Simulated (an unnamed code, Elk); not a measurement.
# ZnS: Kohn–Sham core eigenvalues

```
CELL_PARAMETERS angstrom
3.81100 0.00000 0.00000
-1.90550 3.30042 0.00000
0.00000 0.00000 6.23400
ATOMIC_POSITIONS crystal
Zn 0.33333 0.66667 0.00000
Zn 0.66667 0.33333 0.50000
S 0.33333 0.66667 0.38500
S 0.66667 0.33333 0.88500
```

Atom numbers follow the list: Zn1, Zn2, S3, S4.

The conventional cell has a = 3.811 Å, b = 3.811 Å, c = 6.234 Å, α = 90.00°, β = 90.00°, γ = 120.00°. Around Zn (atom 1) lie 4 S at 2.31 to 2.40 Å. Around S (atom 3) lie 4 Zn at 2.31 to 2.40 Å.

The cell is COD entry 9008878, as deposited and not checked against the literature; nothing was relaxed. It differs from other determinations.

Level of theory: DFT, PBE, all-electron APW+lo, Dirac cores, scalar-relativistic bands in Elk 11.2.3 with local patches.

Settings: a Γ-centred 7×7×4 k mesh, Fermi–Dirac smearing of 0.0136 eV, R·Kmax = 8 on the mean sphere radius, lmax = 10, no spin polarisation; local orbitals for empty d or f shells were added to the species files; the unnamed code's LAPW agrees with Elk's plain run of this crystal within 0.15 eV in the gap (where the two part, Elk's levels and gaps are left out).

Levels are Kohn–Sham eigenvalues in eV below the valence-band top. Cores are solved by the Dirac equation on point nuclei, without Breit or QED terms; the bands are scalar-relativistic. These are initial-state values: measured binding energies are usually larger (except deep s levels of the heaviest atoms), while splittings and shifts carry over better.

Zn1 (sphere radius 2.09 bohr, 28.32 e inside): 1s 9519.0, 2s 1153.60, 2p1/2 1015.38, 2p3/2 991.51, 3s 124.87
S3 (sphere radius 1.92 bohr, 13.67 e inside): 1s 2398.5, 2s 204.68, 2p1/2 150.29, 2p3/2 149.03

Q: What are the spin–orbit splittings of the core shells of Zn1?

A: 2p 23.9 eV.

Shifts from these values (positive: deeper below the valence-band top) under changes of the run:

```json
{"change": "volume scaled by 0.96", "Zn1 1s (eV)": "+0.08", "Zn1 3s (eV)": "+0.10", "S3 1s (eV)": "+0.04", "S3 2p3/2 (eV)": "+0.06"}
{"change": "volume scaled by 0.99", "Zn1 1s (eV)": "+0.02", "Zn1 3s (eV)": "+0.02", "S3 1s (eV)": "+0.01", "S3 2p3/2 (eV)": "+0.01"}
{"change": "volume scaled by 1.02", "Zn1 1s (eV)": "-0.03", "Zn1 3s (eV)": "-0.04", "S3 1s (eV)": "-0.02", "S3 2p3/2 (eV)": "-0.03"}
{"change": "volume scaled by 1.06", "Zn1 1s (eV)": "-0.09", "Zn1 3s (eV)": "-0.12", "S3 1s (eV)": "-0.05", "S3 2p3/2 (eV)": "-0.08"}
{"change": "volume scaled by 0.94", "Zn1 1s (eV)": "+0.13", "Zn1 3s (eV)": "?", "S3 1s (eV)": "+0.07", "S3 2p3/2 (eV)": "+0.10"}
{"change": "volume scaled by 0.98", "Zn1 1s (eV)": "+0.04", "Zn1 3s (eV)": "+0.05", "S3 1s (eV)": "+0.02", "S3 2p3/2 (eV)": "+0.03"}
{"change": "volume scaled by 1.01", "Zn1 1s (eV)": "-0.02", "Zn1 3s (eV)": "-0.02", "S3 1s (eV)": "-0.01", "S3 2p3/2 (eV)": "-0.01"}
{"change": "volume scaled by 1.04", "Zn1 1s (eV)": "-0.07", "Zn1 3s (eV)": "-0.08", "S3 1s (eV)": "-0.04", "S3 2p3/2 (eV)": "-0.05"}
```

Q: What belongs in the row "volume scaled by 0.94", column "Zn1 3s (eV)"?

A: +0.17.

Wall time of the runs with 4 atoms in the input: unnamed code, 73 s. They ran on one thread of Arm Neoverse V2 or Intel Xeon Platinum 8488C (Sapphire Rapids). The hosts were shared, so the times are rough. The unnamed code was a development build.
